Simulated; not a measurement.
## LuBO3: reading a single point

```yaml
crystal:
  lattice:
    - [2.47570, 4.28805, 0.00000]
    - [-2.47570, 4.28805, 0.00000]
    - [-2.47570, 1.42935, 5.44370]
  atoms:
    - { symbol: Lu, position: [0.00000, 0.00000, 0.00000] }
    - { symbol: Lu, position: [0.50000, 0.00000, 0.50000] }
    - { symbol: O, position: [0.97130, 0.77870, 0.75000] }
    - { symbol: O, position: [0.25000, 0.22130, 0.75000] }
    - { symbol: O, position: [0.52870, 0.50000, 0.75000] }
    - { symbol: O, position: [0.02870, 0.22130, 0.25000] }
    - { symbol: O, position: [0.75000, 0.77870, 0.25000] }
    - { symbol: O, position: [0.47130, 0.50000, 0.25000] }
    - { symbol: B, position: [0.25000, 0.50000, 0.75000] }
    - { symbol: B, position: [0.75000, 0.50000, 0.25000] }
```

Level: PBE, no spin polarisation; 420 eV; 7×7×7 Γ-centred mesh; fermi-dirac occupations (width 0.1 eV); the program, fixed geometry.

- Charges: Bader charges in e: Lu +2.25, B +2.34, O -1.53. In the mean B gives up most and O takes most.
- Formation energy: -3.05 eV an atom against the elements' usual phases (free molecules for gases, crystals otherwise, with no correction for O₂ or N₂), so it is bound against them; other compounds may still compete. Relaxing would lower it.
- Band edges: Within 0.7 eV of the edges, the states project mainly on O p (90 %) below the gap and on Lu d (44 %), Lu s (29 %) and O s (14 %) above it.
- Forces: The largest is on O3 (and as large on other atoms): 0.35 eV/Å, components (-0.35, 0.00, 0.00). It makes 180° with the line to a nearest neighbour, B9 at 1.38 Å, pointing away from it.
- Electronic structure: The gap on the k mesh is 5.05 eV; the mesh may miss the band edges, so the true gap of this level can be smaller.
- Stress: The pressure is 1.1 GPa (compression positive), so with the atoms held at these fractions the cell would first expand. The principal stresses 0.0, 1.6, 1.6 GPa differ, so its shape would change too.

Origin: a database entry at a rescaled volume. Caveats: an odd or shifted mesh can miss the band edges, so this level's true gap may be smaller.

The run behind this (10 atoms in its input) took 2.4 min on one thread (processor not recorded). The program was a development build.
